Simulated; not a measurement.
# CdS (Greenockite) (P6_3mc): notebook, part 2 of 2

Earlier steps stand in the parts before.

### 3 Elastic constants, PBE

Contents of input.yaml:

```yaml
crystal:
  lattice:
    - [4.15, 0.0, 0.0]
    - [-2.075, 3.5940054257, 0.0]
    - [0.0, 0.0, 6.737]
  atoms:
    - { symbol: Cd, position: [0.6666666667, 0.3333333333, 0.5] }
    - { symbol: Cd, position: [0.3333333333, 0.6666666667, 0.0] }
    - { symbol: S, position: [0.6666666667, 0.3333333333, 0.875] }
    - { symbol: S, position: [0.3333333333, 0.6666666667, 0.375] }
hamiltonian:
  xc: pbe
  pseudopotentials: { kind: paw }
kpoints:
  mp_grid: { grid: [6, 6, 4] }
scf:
  occupations: { method: fixed }
output:
  forces: true
  stress: true
elastic:
  mode: relaxed_ion
  stencil: two_point
```

Potentials or basis: built-in PAW.

The run is started by

```bash
dft run input.yaml --threads 2 --pin off --max-ram 5120MiB --backend cpu --events-out ev --progress --plain --runs-dir out
```

Output:

```text
Warning: RAYON_NUM_THREADS=2 ignored (pool sized by the plan → 2); use --threads N
Engine: dft, aarch64-unknown-linux-gnu
Pseudopotentials: kind: paw
Pseudopotential: Cd, paw, valence charge 20, recommended cutoff 420 eV (normal), Cd.paw
Pseudopotential: S, paw, valence charge 6, recommended cutoff 420 eV (normal), S.paw
Functional definition: PBE
  parameter kappa = 0.804
  parameter beta = 0.06672455060314922
  exchange = pbe_x(kappa = kappa, mu = beta*pi^2/3)
  correlation = pbe_c(beta = beta)
Crystal: 4 atoms, lattice volume = 100.483 Å³
Basis set: ecut = 420 eV, 1973 PW (Γ), exchange–correlation on 60×60×96 points (8 copies of the dense FFT grid, shifted against one another)
Bands: 32, of which v1, the nominal top of the filled ones, is band 26 counted from 1 (25 counted from 0)
Symmetry: 12 space group operations
Space group: P63mc (ITA 186), of the structure as read, at distance tolerance 4.6e-5 Å
k-points: 21 of 144 (time reversal used)
Non-local potential: Cd, projectors of the file, l = 0: 3, l = 1: 2, l = 2: 2, l = 3: 1
Non-local potential: S, projectors of the file, l = 0: 2, l = 1: 2, l = 2: 2
PAW form: soft (Blöchl's): semilocal exchange-correlation on the pseudo side does not see the compensation charge
PAW one-centre angular grid: Cd, 590 points (default); XC on 64 Gauss nodes
PAW one-centre angular grid: S, 110 points (default); XC on 64 Gauss nodes
Initial density: superposition of atomic densities (neutral atoms: chi_scale 0, normalization atom), corrected by the library's trained network
Initial wavefunctions: pseudopotential atomic-orbital guess
Functional: x = pbe(κ = 0.804, μ = 0.2195149727645171), c = pbe(β = 0.06672455060314922)
SCF iter   1: F=—  HF=-18315.634548 eV  |F-HF|=—  |Δ(HF+E_count)|=         —  Δρ=5.91e-4  dr2=4.17e-4  ethr=1.77e-3  ⟨swp⟩=4.9  Hψ=2273  notcnv=0  defer=82
preconditioner: auto → Resta (q_TF=auto, 2.445 Å⁻¹)  ε∞=4.7  [insulator: Δε(μ)=1.190 eV  Ē_g=11.628 eV  n_scr=22 (ndim 8)  ℏωp=22.2 eV  f_vac=0.131  ε∞_Penn≈4.7]
[... 425 lines left out ...]
  k-point 2: bands = ["-94.5372", "-94.5372", "-55.6099", "-55.6099", "-55.6098", "-55.6098", "-55.6098", "-55.6098", "-5.3437", "-5.3437", "-0.8839", "-0.8839", "-0.8839", "-0.8839", "-0.6990", "-0.6990", "-0.4627", "-0.4627", "-0.4627", "-0.4627", "4.3015", "4.3015", "6.3456", "6.3456", "6.3456", "6.3456", "9.5646", "9.5646", "12.8916", "12.8916", "13.5326", "13.5326"]
  k-point 20: bands = ["-94.5372", "-94.5372", "-55.6102", "-55.6102", "-55.6101", "-55.6101", "-55.6098", "-55.6098", "-5.0388", "-5.0388", "-0.7391", "-0.7391", "-0.7216", "-0.7216", "-0.5066", "-0.5066", "-0.4972", "-0.4972", "0.0614", "0.0614", "2.7635", "2.7635", "4.3454", "4.3454", "5.6413", "5.6413", "11.1233", "11.1233", "12.8442", "12.8442", "13.1770", "13.1770"]
--- Elastic constants: 3 strain directions × 2 members + reference (group order 12) ---
  dense FFT box of the reference and of every strained cell: 30×30×48
  strains applied: 11, 33, 23; error gains: componentwise 1.00 (the most a stress slope's error grows in a printed constant), spectral 1.41 (1 for all six strains in a standard setting)
  reference relaxed by the batch: 5 steps; max|allowed force component| 6.72e-2 eV/Å at the deck's positions, 1.57e-5 at the last accepted step, 1.56e-5 by the solve of record
  largest displacement 6.9e-3 Å; the constants are those of the deck's cell at these positions:
  atoms:
    - { symbol: Cd, position: [0.6666666666666666, 0.3333333333333333, 0.49897567106345286] }
    - { symbol: Cd, position: [0.3333333333333333, 0.6666666666666666, -0.0010243289365470573] }
    - { symbol: S, position: [0.6666666666666666, 0.3333333333333333, 0.8760243289365468] }
    - { symbol: S, position: [0.3333333333333333, 0.6666666666666666, 0.3760243289365471] }
  C = ∂σ_k/∂η_j (tension-positive GPa; Voigt order 11 22 33 23 13 12):
        85.250     54.765     47.320      0.000     -0.000     -0.000
        54.765     85.250     47.320     -0.000     -0.000      0.000
        47.438     47.438     93.402      0.000     -0.000      0.000
        -0.000     -0.000     -0.000     13.881      0.000     -0.000
         0.000      0.000      0.000      0.000     13.881      0.000
         0.000      0.000      0.000     -0.000      0.000     15.242
  reference stress σ⁰ (GPa):     -2.035     -2.035     -2.146      0.000      0.000     -0.000
  C* (energy form; C + prestress term) asymmetry max|C*_kj − C*_jk| = 6.836e-3 GPa — a small one proves nothing (zero by symmetry where the batch's group is 432, −43m or m−3m); a large one is finite-difference/SCF noise where every solve meets its electron count
  moduli (Voigt/Reuss/Hill, GPa): K = 62.55/62.55/62.55   G = 16.23/15.67/15.95   E = 44.10   ν = 0.382
  mechanically stable: yes (min eigenvalue of sym C = 13.88 GPa)
  strain η (Voigt 11):  stress-route row diagonal C_11 = 85.25 GPa, energy-path curvature d²(F+E_count+ΔE)/dδ²/Ω₀ = 85.30 GPa
         δ    σ_11 (GPa)             F (eV)   n_scf  n_hpsi   n_pw
    -2.000e-3      -2.2060      -18315.6345857      10   20817   1972   relax 4 steps, max|allowed force component| 9.17e-6 eV/Å
     2.000e-3      -1.8650      -18315.6396936      10   20826   1982   relax 3 steps, max|allowed force component| 2.16e-6 eV/Å
  strain η (Voigt 33):  stress-route row diagonal C_33 = 93.40 GPa, energy-path curvature d²(F+E_count+ΔE)/dδ²/Ω₀ = 93.35 GPa
         δ    σ_33 (GPa)             F (eV)   n_scf  n_hpsi   n_pw
    -2.000e-3      -2.3328      -18315.6344259      10   11208   1972   relax 3 steps, max|allowed force component| 1.56e-6 eV/Å
     2.000e-3      -1.9592      -18315.6398234      10   11215   1984   relax 3 steps, max|allowed force component| 2.16e-6 eV/Å
  strain η (Voigt 23):  stress-route row diagonal C_44 = 13.88 GPa, energy-path curvature d²(F+E_count+ΔE)/dδ²/Ω₀ = 14.94 GPa
         δ    σ_23 (GPa)             F (eV)   n_scf  n_hpsi   n_pw
    -2.000e-3      -0.0278      -18315.6372213      10   25059   1974   relax 3 steps, max|allowed force component| 1.72e-6 eV/Å
     2.000e-3       0.0278      -18315.6372213      10   25051   1974   relax 3 steps, max|allowed force component| 1.89e-5 eV/Å
```

elastic.tsv:

```text
# convention: tension-positive GPa; Voigt order 11 22 33 23 13 12; engineering shear strains; stresses and constants hold the Pulay correction, whose part of sigma0, of c and of each member's stress the lines and columns named pulay_correction_..._gpa give (of c_energy it is that of c and, on the columns of strains 1 to 3, that of sigma0; of a layer's constants it is that of c in the plane, times a tenth of its plane spacing in ang); where a line pulay_correction_withheld stands none holds it
[... 16 lines left out ...]
6	0.0000000000e0	0.0000000000e0	0.0000000000e0	-1.0079325469e-16	0.0000000000e0	1.5242466760e1	-9.2644447322e-17	-9.2644447322e-17	-9.2644447322e-17	-1.0079325469e-16	0.0000000000e0	1.5242466760e1	0.0000000000e0	0.0000000000e0	0.0000000000e0	1.1410072341e-20	0.0000000000e0	-5.0982524710e-5
```

Wall time 2.4 min (2 threads of Arm Neoverse V1, shared host); peak memory 0.42 GiB.

What came out:

```
Free energy            : -18315.6372 eV
Pressure               : 2.1 GPa
Band gap on the k mesh : 1.20 eV, direct
Voigt bulk modulus     : 63 GPa
```

Stress tensor (GPa, compression positive):
```
2.04 0.00 0.00
0.00 2.04 0.00
0.00 0.00 2.15
```

Elastic tensor in Voigt notation (GPa, in the Cartesian axes of the cell as first typed):
```
85 55 47  0  0  0
55 85 47  0  0  0
47 47 93  0  0  0
 0  0  0 14  0  0
 0  0  0  0 14  0
 0  0  0  0  0 15
```

### 4 Single point, BLYP, 23.61 Å³/atom (volume scaled by 0.94)

Contents of input.yaml:

```yaml
crystal:
  lattice:
    - [4.0652823512, 0.0, 0.0]
    - [-2.0326411756, 3.5206377897, 0.0]
    - [0.0, 0.0, 6.5994716144]
  atoms:
    - { symbol: Cd, position: [0.6666666667, 0.3333333333, 0.5] }
    - { symbol: Cd, position: [0.3333333333, 0.6666666667, 0.0] }
    - { symbol: S, position: [0.6666666667, 0.3333333333, 0.875] }
    - { symbol: S, position: [0.3333333333, 0.6666666667, 0.375] }
hamiltonian:
  xc: blyp
  pseudopotentials: { kind: paw }
kpoints:
  mp_grid: { grid: [7, 7, 4] }
scf:
  occupations: { method: fermi_dirac, width: 0.05 }
output:
  forces: true
  stress: true
  eigenvalues: true
```

The run is started by

```bash
dft run input.yaml --threads 2 --pin off --max-ram 5120MiB --backend cpu --events-out ev --progress --plain --runs-dir out
```

Wall time 2.9 s (2 threads of Arm Neoverse V1, shared host); peak memory 0.34 GiB.

The run converged. Its results:

```yaml
Free_energy: -18355.7959 eV
Pressure: 10.1 GPa
Largest_force: 0.079 eV/Å
Band_gap_on_the_k_mesh: 1.29 eV, direct
```

Caveat: odd divisions of the mesh miss points on the zone boundary, where band edges often lie, so the gap on the mesh can be too wide; the PAW data sets come from PBE, with cores solved anew for the run's functional, which leaves a small shift of forces and pressure.

### 5 Single point, BLYP, 24.12 Å³/atom (volume scaled by 0.96)

Edit input.yaml of step 4 so:

```diff
@@ -2,5 +2,5 @@
   lattice:
-    - [4.0652823512, 0.0, 0.0]
-    - [-2.0326411756, 3.5206377897, 0.0]
-    - [0.0, 0.0, 6.5994716144]
+    - [4.0939120434, 0.0, 0.0]
+    - [-2.0469560217, 3.5454318304, 0.0]
+    - [0.0, 0.0, 6.6459482979]
   atoms:
```

The run is started by

```bash
dft run input.yaml --threads 2 --pin off --max-ram 5120MiB --backend cpu --events-out ev --progress --plain --runs-dir out
```

Wall time 3 s (2 threads of Arm Neoverse V1, shared host); peak memory 0.34 GiB.

Results (log left out):

```
Free energy            : -18355.9116 eV
Pressure               : 8.3 GPa
Largest force          : 0.074 eV/Å
Band gap on the k mesh : 1.24 eV, direct
```

Caveat: odd divisions of the mesh miss points on the zone boundary, where band edges often lie, so the gap on the mesh can be too wide; the PAW data sets come from PBE, with cores solved anew for the run's functional, which leaves a small shift of forces and pressure.

### 6 Single point, BLYP, 24.62 Å³/atom (volume scaled by 0.98)

Edit input.yaml of step 5 so:

```diff
@@ -2,5 +2,5 @@
   lattice:
-    - [4.0939120434, 0.0, 0.0]
-    - [-2.0469560217, 3.5454318304, 0.0]
-    - [0.0, 0.0, 6.6459482979]
+    - [4.1221468118, 0.0, 0.0]
+    - [-2.0610734059, 3.5698838571, 0.0]
+    - [0.0, 0.0, 6.6917838725]
   atoms:
```

Potentials or basis: built-in PAW.

The run is started by

```bash
dft run input.yaml --threads 2 --pin off --max-ram 5120MiB --backend cpu --events-out ev --progress --plain --runs-dir out
```

Run time: 3 s. Hardware: 2 threads of Arm Neoverse V1, shared host; peak memory 0.34 GiB.

It converged, with:

```yaml
Free_energy: -18356.0058 eV
Pressure: 6.7 GPa
Largest_force: 0.070 eV/Å
Band_gap_on_the_k_mesh: 1.19 eV, direct
```

Caveat: odd divisions of the mesh miss points on the zone boundary, where band edges often lie, so the gap on the mesh can be too wide; the PAW data sets come from PBE, with cores solved anew for the run's functional, which leaves a small shift of forces and pressure.

### 7 Single point, BLYP, 25.12 Å³/atom

Edit input.yaml of step 6 so:

```diff
@@ -2,5 +2,5 @@
   lattice:
-    - [4.1221468118, 0.0, 0.0]
-    - [-2.0610734059, 3.5698838571, 0.0]
-    - [0.0, 0.0, 6.6917838725]
+    - [4.15, 0.0, 0.0]
+    - [-2.075, 3.5940054257, 0.0]
+    - [0.0, 0.0, 6.737]
   atoms:
```

The run is started by

```bash
dft run input.yaml --threads 2 --pin off --max-ram 5120MiB --backend cpu --events-out ev --progress --plain --runs-dir out
```

Wall time 3.3 s (2 threads of Arm Neoverse V1, shared host); peak memory 0.34 GiB.

The run converged. Its results:

- Free energy: -18356.0808 eV
- Pressure: 5.3 GPa
- Largest force: 0.066 eV/Å
- Band gap on the k mesh: 1.14 eV, direct

Caveat: odd divisions of the mesh miss points on the zone boundary, where band edges often lie, so the gap on the mesh can be too wide; the PAW data sets come from PBE, with cores solved anew for the run's functional, which leaves a small shift of forces and pressure.

### 8 Single point, BLYP, 25.62 Å³/atom (volume scaled by 1.02)

Edit input.yaml of step 7 so:

```diff
@@ -2,5 +2,5 @@
   lattice:
-    - [4.15, 0.0, 0.0]
-    - [-2.075, 3.5940054257, 0.0]
-    - [0.0, 0.0, 6.737]
+    - [4.1774842447, 0.0, 0.0]
+    - [-2.0887421223, 3.6178074798, 0.0]
+    - [0.0, 0.0, 6.7816171943]
   atoms:
@@ -21 +21,5 @@
   eigenvalues: true
+  write_density: true
+  write_potential: true
+  elf: true
+  volumetric_format: npy
```

The run is started by

```bash
dft run input.yaml --threads 2 --pin off --max-ram 5120MiB --backend cpu --events-out ev --progress --plain --runs-dir out
```

Run time: 4.7 s. Hardware: 2 threads of Arm Neoverse V1, shared host; peak memory 0.36 GiB.

It converged, with:

* Free energy: -18356.1383 eV
* Pressure: 3.9 GPa
* Largest force: 0.062 eV/Å
* Band gap on the k mesh: 1.09 eV, direct

Caveat: odd divisions of the mesh miss points on the zone boundary, where band edges often lie, so the gap on the mesh can be too wide; the PAW data sets come from PBE, with cores solved anew for the run's functional, which leaves a small shift of forces and pressure.

### 9 Single point, BLYP, 26.13 Å³/atom (volume scaled by 1.04)

Edit input.yaml of step 8 so:

```diff
@@ -2,5 +2,5 @@
   lattice:
-    - [4.1774842447, 0.0, 0.0]
-    - [-2.0887421223, 3.6178074798, 0.0]
-    - [0.0, 0.0, 6.7816171943]
+    - [4.2046115259, 0.0, 0.0]
+    - [-2.1023057629, 3.6413003944, 0.0]
+    - [0.0, 0.0, 6.8256549035]
   atoms:
@@ -21,5 +21 @@
   eigenvalues: true
-  write_density: true
-  write_potential: true
-  elf: true
-  volumetric_format: npy
```

Potentials or basis: built-in PAW.

The run is started by

```bash
dft run input.yaml --threads 2 --pin off --max-ram 5120MiB --backend cpu --events-out ev --progress --plain --runs-dir out
```

It took 3.4 s on 2 threads of Arm Neoverse V1, shared host; peak memory 0.35 GiB.

The run converged. Its results:

```
Free energy            : -18356.1802 eV
Pressure               : 2.8 GPa
Largest force          : 0.058 eV/Å
Band gap on the k mesh : 1.04 eV, direct
```

Caveat: odd divisions of the mesh miss points on the zone boundary, where band edges often lie, so the gap on the mesh can be too wide; the PAW data sets come from PBE, with cores solved anew for the run's functional, which leaves a small shift of forces and pressure.

### 10 Single point, BLYP, 26.63 Å³/atom (volume scaled by 1.06)

Edit input.yaml of step 9 so:

```diff
@@ -2,5 +2,5 @@
   lattice:
-    - [4.2046115259, 0.0, 0.0]
-    - [-2.1023057629, 3.6413003944, 0.0]
-    - [0.0, 0.0, 6.8256549035]
+    - [4.2313932131, 0.0, 0.0]
+    - [-2.1156966065, 3.6644940159, 0.0]
+    - [0.0, 0.0, 6.8691315847]
   atoms:
```

The run is started by

```bash
dft run input.yaml --threads 2 --pin off --max-ram 5120MiB --backend cpu --events-out ev --progress --plain --runs-dir out
```

Run time: 3.5 s. Hardware: 2 threads of Arm Neoverse V1, shared host; peak memory 0.35 GiB.

It converged, with:

| Property | Result |
| --- | --- |
| Free energy | -18356.2080 eV |
| Pressure | 1.7 GPa |
| Largest force | 0.055 eV/Å |
| Band gap on the k mesh | 0.99 eV, direct |

Caveat: odd divisions of the mesh miss points on the zone boundary, where band edges often lie, so the gap on the mesh can be too wide; the PAW data sets come from PBE, with cores solved anew for the run's functional, which leaves a small shift of forces and pressure.

### 11 Equation of state, BLYP

No new run: the results of the series are fitted here.

Results:

- Equilibrium volume: 27.54 Å³/atom (rough: see the caveat)
- Bulk modulus at fixed shape and positions: 46 GPa (rough)

Energy against volume, from the lowest point:
| volume (Å³/atom) | energy (meV/atom) |
| --- | --- |
| 23.614 | 103.01 |
| 24.116 | 74.11 |
| 24.618 | 50.55 |
| 25.121 | 31.81 |
| 25.623 | 17.42 |
| 26.126 | 6.94 |
| 26.628 | 0.00 |

Caveat: the potentials were made for another functional, which shifts forces and pressure; the minimum lies near or beyond the end of the volumes run; the cell was scaled at fixed shape and fractional positions, which overstates the stiffness of a crystal with free parameters, most of all of layers and chains.

### 12 Overview

```csv
task,level,spin,k mesh,smearing,points for each segment of the path,atoms under strain,gap on the mesh (eV),pressure (GPa)
band structure,LDA,"SOC, no magnetisation",7 × 7 × 4,fermi-dirac 0.05 eV,14,-,0.90,-3.2
elastic constants,PBE,off,6 × 6 × 4,fixed,-,relaxed,1.20,2.1
equation of state,BLYP,off,7 × 7 × 4,fermi-dirac 0.05 eV,-,-,-,-
```

Alike in all rows: potentials or basis built-in PAW; cell as given; cutoff (eV) 420.

Caveats: the PAW data sets come from PBE, with cores solved anew for the run's functional, which leaves a small shift of forces and pressure (some runs); the potentials were made for another functional, which shifts forces and pressure (some runs); the minimum lies near or beyond the end of the volumes run (some runs); the cell was scaled at fixed shape and fractional positions, which overstates the stiffness of a crystal with free parameters, most of all of layers and chains (some runs).

Total energies depend on the potentials used, so only differences within one code and one set of settings carry meaning.

### 13 Comparison with measurements

Step 2. A measured gap of CdS is 2.5809 eV (quoted in “Isotope dependence of band-gap energy”, 2008, arxiv:0807.2152); the calculated 0.90 eV misses it by -1.69 eV. So large a miss can be the level of theory's own, or it may mean another phase, state or a wrong row. The value is that of LDA, without temperature or zero-point motion. Semilocal functionals fall short of measured gaps as a rule.

Step 3. Measured gap of CdS: 2.5809 eV (quoted in “Isotope dependence of band-gap energy”, 2008, arxiv:0807.2152). This calculation gives 1.20 eV (-1.38 eV). So large a miss can be the level of theory's own, or it may mean another phase, state or a wrong row. Spin-orbit coupling on Cd is left out. The value is that of PBE, without temperature or zero-point motion. Semilocal functionals fall short of measured gaps as a rule.
